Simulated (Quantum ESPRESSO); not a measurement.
# MnS (Fm-3m) in Quantum ESPRESSO: a series of runs

Runs on MnS. Level: rev-vdW-DF2. Tasks: single point, equation of state.

All numbers are computed with Quantum ESPRESSO 7.5; they aren't measurements. Logs are shortened: lines on timing, memory, paths and dates and some standing lists are left out, and cuts for length are marked.

## (1) The crystal as given

Symmetry: Fm-3m, No. 225, cubic system. Conventional cell: a = 5.209 Å, b = 5.209 Å, c = 5.209 Å, α = 90.00°, β = 90.00°, γ = 90.00°. Mn (site symmetry m-3m) has 6 S at 2.60 Å as nearest neighbours. S (site symmetry m-3m) has 6 Mn at 2.60 Å as nearest neighbours.

## (2) Single point, rev-vdW-DF2, collinear spin, ferromagnetic start, 16.61 Å³/atom

pw.in reads:

```
&CONTROL
  calculation = 'scf'
  prefix = 'pwscf'
  outdir = './tmp'
  pseudo_dir = './pseudo'
  tprnfor = .true.
  tstress = .true.
  disk_io = 'nowf'
/
&SYSTEM
  ibrav = 0
  nat = 2
  ntyp = 2
  ecutwfc = 96
  nbnd = 20
  input_dft = 'vdw-df2-b86r'
  occupations = 'smearing'
  smearing = 'fd'
  degauss = 0.00367493
  nspin = 2
  starting_magnetization(1) = 0.2667
  starting_magnetization(2) = 0
/
&ELECTRONS
  conv_thr = 4d-10
  electron_maxstep = 120
  mixing_beta = 0.3
/
ATOMIC_SPECIES
Mn    54.9380 Mn.upf
S     32.0600 S.upf
CELL_PARAMETERS angstrom
   0.0000000000    2.5513320201    2.5513320201
   2.5513320201    0.0000000000    2.5513320201
   2.5513320201    2.5513320201    0.0000000000
ATOMIC_POSITIONS crystal
Mn     0.0000000000    0.0000000000    0.0000000000
S      0.5000000000    0.5000000000    0.5000000000
K_POINTS automatic
6 6 6 0 0 0
```

Potentials or basis: PseudoDojo 0.4.1 SR PBE standard.

Started as:

```
> OMP_NUM_THREADS=1 pw.x -in pw.in > pw.out
```

pw.out:

```text
This program is part of the open-source Quantum ESPRESSO suite
     for quantum simulation of materials; please cite
         "P. Giannozzi et al., J. Phys.:Condens. Matter 21 395502 (2009);
         "P. Giannozzi et al., J. Phys.:Condens. Matter 29 465901 (2017);
         "P. Giannozzi et al., J. Chem. Phys. 152 154105 (2020);
     in publications or presentations arising from this work. More details at

     IMPORTANT: XC functional enforced from input :
     Exchange-correlation= VDW-DF2-B86R
                           (   1   4  26   0   2   0   0)
     Any further DFT definition will be discarded
     Please, verify this is what you really want

     Message from routine setup:
     using ibrav=0 with symmetry is DISCOURAGED, use correct ibrav instead

     G-vector sticks info
     --------------------
     sticks:   dense  smooth     PW     G-vecs:    dense   smooth      PW
     Sum        1237    1237    361                28571    28571    4573

     Using Slab Decomposition

     bravais-lattice index     =            0
     lattice parameter (alat)  =       6.8184  a.u.
     unit-cell volume          =     224.1442 (a.u.)^3
     number of atoms/cell      =            2
     number of atomic types    =            2
     number of electrons       =        21.00
     number of Kohn-Sham states=           20
     kinetic-energy cutoff     =      96.0000  Ry
     charge density cutoff     =     384.0000  Ry
     scf convergence threshold =      4.0E-10
     mixing beta               =       0.3000
     number of iterations used =            8  plain     mixing
     Exchange-correlation= VDW-DF2-B86R
                           (   1   4  26   0   2   0   0)

     celldm(1)=   6.818374  celldm(2)=   0.000000  celldm(3)=   0.000000
     celldm(4)=   0.000000  celldm(5)=   0.000000  celldm(6)=   0.000000

     crystal axes: (cart. coord. in units of alat)
               a(1) = (   0.000000   0.707107   0.707107 )
               a(2) = (   0.707107   0.000000   0.707107 )
               a(3) = (   0.707107   0.707107   0.000000 )

     reciprocal axes: (cart. coord. in units 2 pi/alat)
               b(1) = ( -0.707107  0.707107  0.707107 )
               b(2) = (  0.707107 -0.707107  0.707107 )
               b(3) = (  0.707107  0.707107 -0.707107 )

     PseudoPot. # 1 for Mn read from file:
     Mn.upf
     Pseudo is Norm-conserving + core correction, Zval = 15.0
     Generated using ONCVPSP code by D. R. Hamann
     Using radial grid of 1464 points,  6 beta functions with:
                l(1) =   0
                l(2) =   0
                l(3) =   1
                l(4) =   1
                l(5) =   2
                l(6) =   2

     PseudoPot. # 2 for S  read from file:
     S.upf
     Pseudo is Norm-conserving + core correction, Zval =  6.0
     Generated using ONCVPSP code by D. R. Hamann
     Using radial grid of 1146 points,  6 beta functions with:
[... 78 lines left out ...]
     %  * Unscreened and range-separated hybrid vdW-DF-cx functionals       %
     %    DOI: 10.1063/1.4986522 and 10.1088/1361-648X/ac2ad2               %
     %    use with input_dft = 'vdW-DF-cx0'    and 'vdW-DF-ahcx'            %
     %  * Unscreened and range-separated hybrid vdW-DF2-b86r functionals    %
     %    DOI: 10.1063/1.4986522 and DOI: 10.1103/PhysRevX.12.041003        %
     %    use with input_dft = 'vdW-DF2-br0' and 'vdW-DF2-ahbr'             %
     %                                                                      %
     %%%%%%%%%%%%%%%%%%%%%%%%%%%%%%%%%%%%%%%%%%%%%%%%%%%%%%%%%%%%%%%%%%%%%%%%

     Starting wfcs are   14 randomized atomic wfcs +    6 random wfcs

     Self-consistent Calculation

     iteration #  1     ecut=    96.00 Ry     beta= 0.30
     Davidson diagonalization with overlap
     ethr =  1.00E-02,  avg # of iterations =  6.7

     Threshold (ethr) on eigenvalues was too large:
     Diagonalizing with lowered threshold

     Davidson diagonalization with overlap
     ethr =  2.11E-04,  avg # of iterations =  3.1

     total energy              =    -239.90460377 Ry
     estimated scf accuracy    <       0.04412507 Ry
[... 94 lines left out ...]
     iteration # 11     ecut=    96.00 Ry     beta= 0.30
     Davidson diagonalization with overlap
     ethr =  2.04E-11,  avg # of iterations =  1.2

     Magnetic moment per site  (integrated on atomic sphere of radius R)
     atom   1 (R=0.292)  charge= 13.1844  magn=  4.0124
     atom   2 (R=0.292)  charge=  4.5405  magn=  0.1256

     End of self-consistent calculation

 ------ SPIN UP ------------

          k = 0.0000 0.0000 0.0000 (  3527 PWs)   bands (ev):

   -70.2487 -39.2038 -39.2038 -39.2038  -3.8319   7.7900   7.7900   7.7900
     7.8840   7.8840   9.2213   9.2213   9.2213  13.4061  19.8690  19.8690
    19.8690  22.0050  23.0800  23.0801

          k = 0.1179 0.1179-0.1179 (  3593 PWs)   bands (ev):
[... 37 lines left out ...]
   -70.2479 -39.2131 -39.2074 -39.2054  -2.4447   4.4293   6.1147   6.1743
     8.2635   8.3884   8.7799   9.9711  11.6541  15.3044  17.0103  17.4816
    19.2531  21.9349  24.6178  25.3020

          k = 0.0000-0.2357 0.2357 (  3573 PWs)   bands (ev):

   -70.2483 -39.2093 -39.2061 -39.2044  -3.0975   5.6684   6.5301   6.8138
     8.0139   8.2167   8.9606   9.3686  11.3362  15.9146  17.8412  18.0349
    18.3572  20.4962  23.3438  24.9559

          k = 0.4714 0.0000-0.0000 (  3535 PWs)   bands (ev):
[... 37 lines left out ...]
   -70.2477 -39.2127 -39.2097 -39.2082  -2.1308   5.2183   6.0789   6.0996
     8.3726   8.5514   8.6065   8.8289   9.1828  14.3468  17.5052  19.6987
    19.8212  24.5474  25.2014  25.4963

 ------ SPIN DOWN ----------

          k = 0.0000 0.0000 0.0000 (  3527 PWs)   bands (ev):

   -66.2700 -35.0113 -35.0113 -35.0113  -3.5373   9.4504   9.4504   9.4504
    11.2558  11.2558  11.2558  11.3675  11.3675  14.2674  20.9415  20.9415
    20.9415  22.2097  24.1755  24.1755

          k = 0.1179 0.1179-0.1179 (  3593 PWs)   bands (ev):
[... 37 lines left out ...]
   -66.2691 -35.0237 -35.0160 -35.0133  -2.2033   5.1007   7.1387   7.6158
    12.0967  12.1288  12.4408  12.9880  14.4059  15.9203  18.0825  18.3378
    20.0063  22.4938  25.2601  26.2259

          k = 0.0000-0.2357 0.2357 (  3573 PWs)   bands (ev):

   -66.2695 -35.0187 -35.0143 -35.0121  -2.8286   6.4671   7.9242   8.0771
    11.6532  11.8425  12.0958  12.3071  13.7491  16.6251  18.6976  19.1733
    19.4491  21.3299  24.0548  25.8063

          k = 0.4714 0.0000-0.0000 (  3535 PWs)   bands (ev):
[... 37 lines left out ...]
   -66.2688 -35.0229 -35.0190 -35.0171  -1.8635   5.6592   6.7449   6.9681
    11.3457  12.2149  12.4288  12.6064  12.6914  15.6658  18.6140  20.2715
    20.7409  25.3243  25.5106  26.0417

     the Fermi energy is    11.1962 ev

!    total energy              =    -239.91740487 Ry
     estimated scf accuracy    <          1.3E-10 Ry
     smearing contrib. (-TS)   =      -0.00053792 Ry
     internal energy E=F+TS    =    -239.91686695 Ry

     The total energy is F=E-TS. E is the sum of the following terms:
     one-electron contribution =    -122.79772194 Ry
     hartree contribution      =      70.33671418 Ry
     xc contribution           =     -43.01395576 Ry
     ewald contribution        =    -144.44190343 Ry

     total magnetization       =     4.48 Bohr mag/cell
     absolute magnetization    =     4.48 Bohr mag/cell

     convergence has been achieved in  11 iterations

     Forces acting on atoms (cartesian axes, Ry/au):

     atom    1 type  1   force =    -0.00000000   -0.00000000    0.00000000
     atom    2 type  2   force =     0.00000000   -0.00000000   -0.00000000

     Total force =     0.000000     Total SCF correction =     0.000000

     Computing stress (Cartesian axis) and pressure

          total   stress  (Ry/bohr**3)                   (kbar)     P=      -20.39
  -0.00013858   0.00000000  -0.00000000          -20.39        0.00       -0.00
   0.00000000  -0.00013858  -0.00000000            0.00      -20.39       -0.00
  -0.00000000  -0.00000000  -0.00013858           -0.00       -0.00      -20.39

=------------------------------------------------------------------------------=
   JOB DONE.
=------------------------------------------------------------------------------=
```

Run time: 92 s. Hardware: 1 thread of Arm Neoverse V2, shared host; peak memory 0.17 GiB.

Results:

- Free energy: -3264.2426 eV
- Pressure: -2.0 GPa
- Band gap on the k mesh: none (metal or under the smearing width)
- Net moment: 4.48 μB per cell
- Absolute moment: 4.48 μB per cell
- Site moments: Mn +4.01; S +0.13 μB
- Valence electrons inside the program's atomic spheres: Mn 13.18; S 4.54

Caveat: the k mesh is coarse; the potentials were made for another functional, which shifts forces and pressure; a cell with one magnetic atom can't hold antiferromagnetic order, which such compounds often take; semilocal functionals often make such compounds metallic where correlation or magnetic order opens a gap, which also shifts bond lengths.

## (3) Single point, rev-vdW-DF2, collinear spin, ferromagnetic start, 16.96 Å³/atom

pw.in: that of step 2 with these lines changed.

```diff
@@ -32,5 +32,5 @@
 CELL_PARAMETERS angstrom
-   0.0000000000    2.5513320201    2.5513320201
-   2.5513320201    0.0000000000    2.5513320201
-   2.5513320201    2.5513320201    0.0000000000
+   0.0000000000    2.5692997390    2.5692997390
+   2.5692997390    0.0000000000    2.5692997390
+   2.5692997390    2.5692997390    0.0000000000
 ATOMIC_POSITIONS crystal
```

Potentials or basis: PseudoDojo 0.4.1 SR PBE standard.

Started as:

```
> OMP_NUM_THREADS=1 pw.x -in pw.in > pw.out
```

It took 93 s on 1 thread of Arm Neoverse V2, shared host; peak memory 0.17 GiB.

It converged, with:

- Free energy: -3264.2311 eV
- Pressure: -3.1 GPa
- Band gap on the k mesh: none (metal or under the smearing width)
- Net moment: 4.54 μB per cell
- Absolute moment: 4.54 μB per cell
- Site moments: Mn +4.07; S +0.13 μB
- Valence electrons inside the program's atomic spheres: Mn 13.19; S 4.58

Caveat: the k mesh is coarse; the potentials were made for another functional, which shifts forces and pressure; a cell with one magnetic atom can't hold antiferromagnetic order, which such compounds often take; semilocal functionals often make such compounds metallic where correlation or magnetic order opens a gap, which also shifts bond lengths.

## (4) Single point, rev-vdW-DF2, collinear spin, ferromagnetic start, 17.31 Å³/atom

pw.in: that of step 3 with these lines changed.

```diff
@@ -32,5 +32,5 @@
 CELL_PARAMETERS angstrom
-   0.0000000000    2.5692997390    2.5692997390
-   2.5692997390    0.0000000000    2.5692997390
-   2.5692997390    2.5692997390    0.0000000000
+   0.0000000000    2.5870196075    2.5870196075
+   2.5870196075    0.0000000000    2.5870196075
+   2.5870196075    2.5870196075    0.0000000000
 ATOMIC_POSITIONS crystal
```

Started as:

```
> OMP_NUM_THREADS=1 pw.x -in pw.in > pw.out
```

It took 92 s on 1 thread of Arm Neoverse V2, shared host; peak memory 0.17 GiB.

The run converged. Its results:

- Free energy: -3264.2153 eV
- Pressure: -4.1 GPa
- Band gap on the k mesh: none (metal or under the smearing width)
- Net moment: 4.60 μB per cell
- Absolute moment: 4.60 μB per cell
- Site moments: Mn +4.12; S +0.14 μB
- Valence electrons inside the program's atomic spheres: Mn 13.20; S 4.61

Caveat: the k mesh is coarse; the potentials were made for another functional, which shifts forces and pressure; a cell with one magnetic atom can't hold antiferromagnetic order, which such compounds often take; semilocal functionals often make such compounds metallic where correlation or magnetic order opens a gap, which also shifts bond lengths.

## (5) Single point, rev-vdW-DF2, collinear spin, ferromagnetic start, 17.67 Å³/atom

pw.in: that of step 4 with these lines changed.

```diff
@@ -32,5 +32,5 @@
 CELL_PARAMETERS angstrom
-   0.0000000000    2.5870196075    2.5870196075
-   2.5870196075    0.0000000000    2.5870196075
-   2.5870196075    2.5870196075    0.0000000000
+   0.0000000000    2.6045000000    2.6045000000
+   2.6045000000    0.0000000000    2.6045000000
+   2.6045000000    2.6045000000    0.0000000000
 ATOMIC_POSITIONS crystal
```

Started as:

```
> OMP_NUM_THREADS=1 pw.x -in pw.in > pw.out
```

Run time: 93 s. Hardware: 1 thread of Arm Neoverse V2, shared host; peak memory 0.17 GiB.

Results (log left out):

* Free energy: -3264.1949 eV
* Pressure: -5.2 GPa
* Band gap on the k mesh: none (metal or under the smearing width)
* Net moment: 4.64 μB per cell
* Absolute moment: 4.64 μB per cell
* Site moments: Mn +4.16; S +0.15 μB
* Valence electrons inside the program's atomic spheres: Mn 13.21; S 4.65

Caveat: the k mesh is coarse; the potentials were made for another functional, which shifts forces and pressure; a cell with one magnetic atom can't hold antiferromagnetic order, which such compounds often take; semilocal functionals often make such compounds metallic where correlation or magnetic order opens a gap, which also shifts bond lengths.

## (6) Single point, rev-vdW-DF2, collinear spin, ferromagnetic start, 18.02 Å³/atom

pw.in: that of step 5 with these lines changed.

```diff
@@ -32,5 +32,5 @@
 CELL_PARAMETERS angstrom
-   0.0000000000    2.6045000000    2.6045000000
-   2.6045000000    0.0000000000    2.6045000000
-   2.6045000000    2.6045000000    0.0000000000
+   0.0000000000    2.6217488470    2.6217488470
+   2.6217488470    0.0000000000    2.6217488470
+   2.6217488470    2.6217488470    0.0000000000
 ATOMIC_POSITIONS crystal
```

Potentials or basis: PseudoDojo 0.4.1 SR PBE standard.

Started as:

```
> OMP_NUM_THREADS=1 pw.x -in pw.in > pw.out
```

Run time: 93 s. Hardware: 1 thread of Arm Neoverse V2, shared host; peak memory 0.17 GiB.

The run converged. Its results:

| Quantity | Value |
| --- | --- |
| Free energy | -3264.1700 eV |
| Pressure | -6.1 GPa |
| Band gap on the k mesh | none (metal or under the smearing width) |
| Net moment | 4.68 μB per cell |
| Absolute moment | 4.68 μB per cell |
| Site moments | Mn +4.20; S +0.15 μB |
| Valence electrons inside the program's atomic spheres | Mn 13.22; S 4.68 |

Caveat: the k mesh is coarse; the potentials were made for another functional, which shifts forces and pressure; a cell with one magnetic atom can't hold antiferromagnetic order, which such compounds often take; semilocal functionals often make such compounds metallic where correlation or magnetic order opens a gap, which also shifts bond lengths.

## (7) Single point, rev-vdW-DF2, collinear spin, ferromagnetic start, 18.37 Å³/atom

pw.in: that of step 6 with these lines changed.

```diff
@@ -32,5 +32,5 @@
 CELL_PARAMETERS angstrom
-   0.0000000000    2.6217488470    2.6217488470
-   2.6217488470    0.0000000000    2.6217488470
-   2.6217488470    2.6217488470    0.0000000000
+   0.0000000000    2.6387736672    2.6387736672
+   2.6387736672    0.0000000000    2.6387736672
+   2.6387736672    2.6387736672    0.0000000000
 ATOMIC_POSITIONS crystal
```

Started as:

```
> OMP_NUM_THREADS=1 pw.x -in pw.in > pw.out
```

Run time: 90 s. Hardware: 1 thread of Arm Neoverse V2, shared host; peak memory 0.17 GiB.

The run converged. Its results:

| Quantity | Value |
| --- | --- |
| Free energy | -3264.1411 eV |
| Pressure | -7.0 GPa |
| Band gap on the k mesh | none (metal or under the smearing width) |
| Net moment | 4.71 μB per cell |
| Absolute moment | 4.71 μB per cell |
| Site moments | Mn +4.23; S +0.15 μB |
| Valence electrons inside the program's atomic spheres | Mn 13.23; S 4.71 |

Caveat: the k mesh is coarse; the potentials were made for another functional, which shifts forces and pressure; a cell with one magnetic atom can't hold antiferromagnetic order, which such compounds often take; semilocal functionals often make such compounds metallic where correlation or magnetic order opens a gap, which also shifts bond lengths.

## (8) Single point, rev-vdW-DF2, collinear spin, ferromagnetic start, 18.73 Å³/atom

pw.in: that of step 7 with these lines changed.

```diff
@@ -32,5 +32,5 @@
 CELL_PARAMETERS angstrom
-   0.0000000000    2.6387736672    2.6387736672
-   2.6387736672    0.0000000000    2.6387736672
-   2.6387736672    2.6387736672    0.0000000000
+   0.0000000000    2.6555815960    2.6555815960
+   2.6555815960    0.0000000000    2.6555815960
+   2.6555815960    2.6555815960    0.0000000000
 ATOMIC_POSITIONS crystal
```

Started as:

```
> OMP_NUM_THREADS=1 pw.x -in pw.in > pw.out
```

Wall time 93 s (1 thread of Arm Neoverse V2, shared host); peak memory 0.18 GiB.

The run converged. Its results:

```yaml
Free_energy: -3264.1088 eV
Pressure: -7.6 GPa
Band_gap_on_the_k_mesh: none (metal or under the smearing width)
Net_moment: 4.76 μB per cell
Absolute_moment: 4.76 μB per cell
Site_moments: Mn +4.27; S +0.15 μB
Valence_electrons_inside_the_program's_atomic_spheres: Mn 13.24; S 4.74
```

Caveat: the k mesh is coarse; the potentials were made for another functional, which shifts forces and pressure; a cell with one magnetic atom can't hold antiferromagnetic order, which such compounds often take; semilocal functionals often make such compounds metallic where correlation or magnetic order opens a gap, which also shifts bond lengths.

## (9) Equation of state, rev-vdW-DF2, collinear spin, ferromagnetic start

Potentials or basis: PseudoDojo 0.4.1 SR PBE standard.

This step only gathers the single runs of the series.

What came out:

- Equilibrium volume: 16.00 Å³/atom (rough: see the caveat)
- Bulk modulus: 55 GPa (rough)

Energy against volume, from the lowest point:
```tsv
volume (Å³/atom)	energy (meV/atom)
16.607	0.00
16.961	5.74
17.314	13.65
17.667	23.83
18.021	36.27
18.374	50.76
18.727	66.91
```

Caveat: the potentials were made for another functional, which shifts forces and pressure; the fit is doubtful: noisy points or a state that changes with volume; the minimum lies near or beyond the end of the volumes run.
